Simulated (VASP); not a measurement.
# GaAs: relaxation of the atoms

GaAs, Imm2 (no. 44), 2 atoms in the cell. R2SCAN; PAW potentials As, Ga_d (PBE set).

The cell is changed on purpose: last atom moved by 0.05 Å along z.

What the run is for: geometry.

## Input

INCAR:
```
METAGGA = R2SCAN
ISMEAR = 0
SIGMA = 0.03
LWAVE = F
LCHARG = F
ISIF = 2
NSW = 120
PREC = Accurate
LASPH = T
LREAL = F
ALGO = Normal
EDIFF = 1E-7
NELM = 120
GGA_COMPAT = F
IBRION = 2
EDIFFG = -0.002
NELMIN = 4
ENCUT = 580
EFERMI = MIDGAP
LMIXTAU = T
KPAR = 4
```

KPOINTS:
```
Automatic mesh
0
Gamma
  7 7 7
  0 0 0
```

POSCAR:
```
GaAs
1.0
    0.0000000000      2.8268500000      2.8268500000
    2.8268500000      0.0000000000      2.8268500000
    2.8268500000      2.8268500000      0.0000000000
As Ga
1 1
Direct
    0.7500000000      0.7500000000      0.7500000000
    0.0088437700      0.0088437700     -0.0088437700
```

Commands:
```
cat potpaw_PBE.64/As/POTCAR potpaw_PBE.64/Ga_d/POTCAR > POTCAR
mpirun -np 4 vasp_std > vasp.out
```

## Result

- Ionic steps: 3
- SCF steps in all: 36

Ionic steps:

| Step | Energy (eV) | Largest force (eV/A) | SCF steps |
|---|---|---|---|
| 1 | -27.03646 | 0.4813 | 19 |
| 2 | -27.04824 | 0.0279 | 10 |
| 3 | -27.04828 | 0.0007 | 7 |

VASP 6.6.1 took 80 s on 4 cores (AMD EPYC 9R45 (Zen 5)), a shared host.
